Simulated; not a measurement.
A plane-wave DFT run (scalar-relativistic PAW potentials unless the input names others): input and command.

```yaml
crystal:
  lattice:
    - [-1.39816393, 1.39816393, 4.87492089]
    - [1.39816393, -1.39816393, 4.87492089]
    - [1.39816393, 1.39816393, -4.87492089]
  atoms:
    - { symbol: Ba, position: [0.3285836161, 0.3285836161, 0.0] }
    - { symbol: Ba, position: [0.6714163839, 0.6714163839, 0.0] }
    - { symbol: Ba, position: [0.5, 0.0, 0.5] }
    - { symbol: Ba, position: [0.0, 0.5, 0.5] }
    - { symbol: Sb, position: [0.1375800453, 0.1375800453, 0.0] }
    - { symbol: Sb, position: [0.8624199547, 0.8624199547, 0.0] }
    - { symbol: O, position: [0.5, 0.5, 0.0] }
basis:
  ecutwfc: 420
kpoints:
  mp_grid: { grid: [10, 10, 10] }
hamiltonian:
  xc: pbe
scf:
  occupations: { method: gaussian, width: 0.02 }
  max_iter: 60
output:
  forces: true
  eigenvalues: true
  stress: true
```

```bash
dft run input.yaml --threads 4 --pin off --max-ram 9216MiB --backend cpu --events-out ev --progress --plain --runs-dir out
```

Abridged log:
```
Pseudopotentials: kind: paw
Pseudopotential: Ba, paw, valence charge 10, recommended cutoff 420 eV (normal)
Pseudopotential: Sb, paw, valence charge 15, recommended cutoff 420 eV (normal)
Pseudopotential: O, paw, valence charge 6, recommended cutoff 420 eV (normal)
Functional definition: PBE
Crystal: 7 atoms, lattice volume = 38.119 Å³
Basis set: ecut = 420 eV, 749 PW (Γ), FFT grids on a1+a3, a2+a3, a3, exchange–correlation on 40×40×72 points (8 copies of the dense FFT grid, shifted against one another)
Bands: 46, of which v1, the nominal top of the filled ones, is band 38 counted from 1 (37 counted from 0)
Symmetry: 16 space group operations
Space group: I4/mmm (ITA 139), of the structure as read, at distance tolerance 3.4e-5 Å
k-points: 102 of 1000
Initial density: superposition of atomic densities (neutral atoms: chi_scale 0, normalization atom), corrected by the library's trained network
Initial wavefunctions: pseudopotential atomic-orbital guess
Functional: x = pbe(κ = 0.804, μ = 0.21951497), c = pbe(β = 0.06672455)
SCF iter   1: F=—  HF=-37409.915210 eV  |F-HF|=—  |Δ(HF+E_count)|=         —  Δρ=1.63e0  dr2=3.51e3  ethr=1.77e-3  ⟨swp⟩=64.8  Hψ=129132  notcnv=0  defer=273
SCF iter   2: F=—  HF=-37108.510536 eV  |F-HF|=—  |Δ(HF+E_count)|=    3.01e2  Δρ=5.87e-1  dr2=1.40e2  ethr=1.77e-3  ⟨swp⟩=22.4  Hψ=88175  notcnv=0  defer=664
SCF iter   3: F=—  HF=-37008.311607 eV  |F-HF|=—  |Δ(HF+E_count)|=    1.00e2  Δρ=3.75e-1  dr2=9.52e1  ethr=1.77e-3  ⟨swp⟩=15.5  Hψ=32778  notcnv=0  defer=600
SCF iter   4: F=—  HF=-36981.774680 eV  |F-HF|=—  |Δ(HF+E_count)|=    2.65e1  Δρ=1.77e-1  dr2=2.99e1  ethr=1.77e-3  ⟨swp⟩=13.6  Hψ=25151  notcnv=0  defer=575
SCF iter   5: F=—  HF=-36975.306406 eV  |F-HF|=—  |Δ(HF+E_count)|=    6.47e0  Δρ=1.09e-1  dr2=8.73e0  ethr=1.77e-3  ⟨swp⟩=11.6  Hψ=19224  notcnv=0  defer=566
SCF iter   6: F=—  HF=-36972.278210 eV  |F-HF|=—  |Δ(HF+E_count)|=    3.03e0  Δρ=2.57e-2  dr2=2.64e-1  ethr=1.77e-3  ⟨swp⟩=10.8  Hψ=18022  notcnv=0  defer=553
SCF iter   7: F=—  HF=-36972.239955 eV  |F-HF|=—  |Δ(HF+E_count)|=   3.83e-2  Δρ=6.81e-3  dr2=2.77e-2  ethr=3.47e-4  ⟨swp⟩=9.4  Hψ=17641  notcnv=0  defer=435
SCF iter   8: F=—  HF=-36972.241252 eV  |F-HF|=—  |Δ(HF+E_count)|=   1.30e-3  Δρ=1.60e-3  dr2=1.52e-3  ethr=3.64e-5  ⟨swp⟩=11.4  Hψ=21727  notcnv=1  defer=393
SCF iter   9: F=—  HF=-36972.242258 eV  |F-HF|=—  |Δ(HF+E_count)|=   1.01e-3  Δρ=2.52e-4  dr2=2.55e-5  ethr=2.00e-6  ⟨swp⟩=10.7  Hψ=22068  notcnv=4  defer=249
SCF iter  10: F=—  HF=-36972.242304 eV  |F-HF|=—  |Δ(HF+E_count)|=   4.62e-5  Δρ=3.33e-5  dr2=8.77e-7  ethr=3.36e-8  ⟨swp⟩=13.7  Hψ=25726  notcnv=10  defer=197
SCF iter  11: F=-36972.242311 eV  HF=-36972.242311 eV  |F-HF|=1.03e-8  |Δ(HF+E_count)|=   7.66e-6  Δρ=5.45e-6  dr2=1.16e-8  ethr=1.32e-10  ⟨swp⟩=74.2  Hψ=121046  notcnv=0
SCF 1 converged in 11 iterations: F = -36972.242311 eV  dr2 = 1.16e-8
SCF converged after 11 iterations
Free energy (F): -36972.242311 eV
Harris-Foulkes:  -36972.242311 eV  (|F-HF|=1.03e-8)
Internal energy: -36972.241789 eV  (E = F + TS)
E sigma→0 (E₀):  -36972.242050 eV
Entropy (-TS):   -0.000522 eV (-0.075 meV/atom)
Fermi energy:    62.328585 eV
--- Forces (eV/Å), atoms counted from 1 ---
  atom   1  Ba     0.00000000     0.00000000   -17.45008938
  atom   2  Ba     0.00000000     0.00000000    17.45008938
  atom   3  Ba     0.00000000     0.00000000     0.00000000
  atom   4  Ba     0.00000000     0.00000000     0.00000000
  atom   5  Sb     0.00000000     0.00000000    25.78039917
  atom   6  Sb     0.00000000     0.00000000   -25.78039917
  atom   7  O      0.00000000     0.00000000     0.00000000
--- Stress (GPa, compression-positive) ---
     2984.002608       0.000000       0.000000
        0.000000    2984.002608       0.000000
        0.000000       0.000000    2830.541234
  P = ⅓ Tr σ = 2932.8488 GPa (29328.488 kbar)
```

The run was meant for a cell not far from equilibrium. What is wrong with this input?

The fault is a lattice far too small (lattice vectors times 0.529). Setting it back cures it. The run converged all the same, with an energy at zero smearing 52.9 eV/atom above the reference's, pressure 2932.85 GPa, largest force 25.780 eV/Å, no gap on the mesh, so convergence alone doesn't show that an input is right. A reference run of the cell with lattice vectors -2.6421 2.6421 9.2123; 2.6421 -2.6421 9.2123; 2.6421 2.6421 -9.2123 Å and the atoms in their places converged, and the end of its own relaxation has pressure 0.00 GPa, largest force 0.001 eV/Å, gap on the mesh 0.67 eV.

The run took 30 s on 4 threads of Arm Neoverse N1 (shared host), peak memory 0.47 GiB.